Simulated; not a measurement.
Crystal: ZrS3.

```
CELL_PARAMETERS angstrom
5.17848 0.00000 0.00000
0.00000 3.65162 0.00000
-1.18822 0.00000 9.12082
ATOMIC_POSITIONS crystal
Zr 0.71524 0.25000 0.34821
Zr 0.28476 0.75000 0.65179
S 0.47662 0.75000 0.17619
S 0.52338 0.25000 0.82381
S 0.76214 0.75000 0.55279
S 0.23786 0.25000 0.44721
S 0.12574 0.25000 0.82409
S 0.87426 0.75000 0.17591
```

The cell comes from a database or a generator and needn't be the stable form of this composition.

| Property | Result |
| --- | --- |
| Program | unnamed code |
| Task | relaxation of cell and atoms |
| Functional | BLYP |
| Dispersion | D3(BJ) |
| Potentials or basis | built-in PAW |
| Cutoff | 420 eV (not typed: the program's choice for these potentials) |
| k mesh | 5 × 7 × 3 |
| Occupations | fermi-dirac, width 0.05 eV |
| Spin | no spin polarisation |

At the start: volume 21.56 Å³/atom.

Q: Where does the relaxation end?

A: It ends after 7 steps and the volume is 20.10 Å³/atom (-6.8 %); space group P2_1/m (No. 11, to 0.05 Å).

Step by step:
| step | energy change (eV) | largest force (eV/Å) | volume (Å³) |
| --- | --- | --- | --- |
| 1 | 0.0000 | 0.7907 | 172.47 |
| 2 | -0.0934 | 0.4183 | 157.69 |
| 3 | -0.1399 | 0.2544 | 162.86 |
| 4 | -0.1557 | 0.1098 | 161.79 |
| 5 | -0.1598 | 0.0362 | 160.91 |
| 6 | -0.1601 | 0.0009 | 160.78 |
| 7 | -0.1591 | 0.0009 | 160.78 |

Final structure:
```cif
data_structure
_symmetry_space_group_name_H-M 'P 1'
_symmetry_Int_Tables_number 1
_cell_length_a 5.0775
_cell_length_b 3.6320
_cell_length_c 8.7828
_cell_angle_alpha 90.000
_cell_angle_beta 96.926
_cell_angle_gamma 90.000
_cell_volume 160.78
loop_
_atom_site_label
_atom_site_type_symbol
_atom_site_fract_x
_atom_site_fract_y
_atom_site_fract_z
_atom_site_occupancy
Zr1 Zr 0.71688 0.25000 0.33992 1
Zr2 Zr 0.28312 0.75000 0.66008 1
S1 S 0.46605 0.75000 0.16521 1
S2 S 0.53395 0.25000 0.83479 1
S3 S 0.76238 0.75000 0.55593 1
S4 S 0.23762 0.25000 0.44407 1
S5 S 0.12179 0.25000 0.84472 1
S6 S 0.87821 0.75000 0.15528 1
```

Caveat: the plane-wave basis is chosen anew once the cell has moved, so the energies of steps on either side of that aren't comparable; the PAW data sets come from PBE, with cores solved anew for the run's functional, which leaves a small shift of forces and pressure.

The BLYP+D3(BJ) cell relaxation behind this (8 atoms in its input) needed 48 s (wall time) on 4 threads of Arm Neoverse N1, with a peak memory of 0.62 GiB. Launch command: `dft run input.yaml --threads 4 --pin off --max-ram 10240MiB --backend cpu --events-out ev --progress --plain --runs-dir out`. The host was shared, and the program was a development build.
